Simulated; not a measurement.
**Polymorphs of Na2Tl**

Theory: DFT PBE, scalar-relativistic, plane waves, PAW. Settings: cutoff 420 eV, Γ-centred meshes spaced at most about 0.3 Å⁻¹, and about 0.25 Å⁻¹ or finer for metals (2π included), Gaussian smearing. No spin polarisation.

Formation energies are uncorrected and refer to the elements' standard structures at the same level.

These are static total energies at zero pressure. Only the structures computed here compete, so a lower one can exist. The k mesh leaves some 4 meV/atom of noise in the energy of each metallic cell. These runs have no spin–orbit coupling, which can matter for Tl.

Invented guesses and database cells were relaxed alike, and ends that match in structure were merged. ΔE counts from the first row. Coordination counts all near atoms (those within 1.25 times the shortest distance at each site; a plus sign parts nearer from farther groups; a slash parts the counts of unlike sites). The ends were matched against large subsets of the Crystallography Open Database and the Materials Project, so a missing match doesn't prove that a structure is unreported.

| # | reached from | type and space group | atoms | Å³/atom | coordination | ΔE (meV/atom) | gap on mesh (eV) | in databases |
| --- | --- | --- | --- | --- | --- | --- | --- | --- |
| 1 | a Materials Project cell | C222_1 (No. 20) | 24 | 31.4 | Na 11/10+2/12/14, Tl 11/12 | 0 | 0.00 | Materials Project, matches COD |
| 2 | MoSi2 (C11b) type (I4/mmm) | MoSi2 (C11b), I4/mmm (No. 139) | 3 | 30.4 | Na 14, Tl 8+6 | 22 | 0.00 | no match |
| 3 | Hg2Rh type (P4/mmm) | P4/mmm (No. 123) | 3 | 36.6 | Na 6+4, Tl 10 | 79 | 0.00 | no match |
| 4 | ZrO2 type (Fm-3m) distorted into a subgroup | R-3m (No. 166) | 3 | 32.1 | Na 8, Tl 8 | 88 | 0.00 | no match |

The lowest: Space group C222_1 (No. 20), orthorhombic, a = 8.972 Å, b = 14.259 Å, c = 11.763 Å. Around Na on a site of symmetry 2 lie 4 Tl at 3.36–3.44 Å, 6 Na at 3.45–3.61 Å and 2 Na at 4.09 Å; around Na on a second site of symmetry 2 lie 6 Na at 3.36–3.67 Å, 4 Tl at 3.40–3.41 Å and 2 Tl at 3.69 Å; around Na on a site of symmetry 1 lie 5 Tl at 3.43–3.85 Å and 9 Na at 3.45–4.17 Å; around Na on a second site of symmetry 1 lie 4 Tl at 3.22–3.31 Å, 1 Na at 3.36 Å, 6 Na at 3.58–3.72 Å and 1 Na at 4.17 Å; Tl on its first site has 9 Na at 3.22–3.61 Å and 3 Tl at 3.27–3.42 Å; 2 more sites not described. Its energy over the elements is −0.11 eV/atom. It is a structure that the Crystallography Open Database (COD) lists.

```cif
data_structure
_symmetry_space_group_name_H-M 'C222_1'
_symmetry_Int_Tables_number 20
_cell_length_a 8.9716
_cell_length_b 14.2588
_cell_length_c 11.7633
_cell_angle_alpha 90.000
_cell_angle_beta 90.000
_cell_angle_gamma 90.000
_cell_volume 1504.81
loop_
_atom_site_label
_atom_site_type_symbol
_atom_site_symmetry_multiplicity
_atom_site_Wyckoff_symbol
_atom_site_fract_x
_atom_site_fract_y
_atom_site_fract_z
_atom_site_occupancy
Na1 Na 4 b 0.50000 0.42874 0.25000 1
Na2 Na 4 a 0.60015 0.00000 0.50000 1
Na3 Na 8 c 0.69781 0.20642 0.67098 1
Na4 Na 8 c 0.28567 0.87749 0.45761 1
Na5 Na 8 c 0.41731 0.63250 0.41642 1
Tl1 Tl 8 c 0.55253 0.21692 0.38482 1
Tl2 Tl 8 c 0.67889 0.95165 0.77739 1
```

The second: Space group I4/mmm (No. 139), tetragonal, a = 4.065 Å, c = 11.028 Å. Na has 4 Tl at 3.37 Å, 5 Na at 3.50–3.51 Å, 1 Tl at 3.76 Å and 4 Na at 4.06 Å; around Tl lie 8 Na at 3.37 Å, 2 Na at 3.76 Å and 4 Tl at 4.06 Å. Counting all near atoms, the first has Na 11/10+2/12/14, Tl 11/12 and the second has Na 14, Tl 8+6. Cells relaxed within their symmetry can be saddle points. Some structure types and database cells were kept out of the candidates from the start, so a known form may be missing.
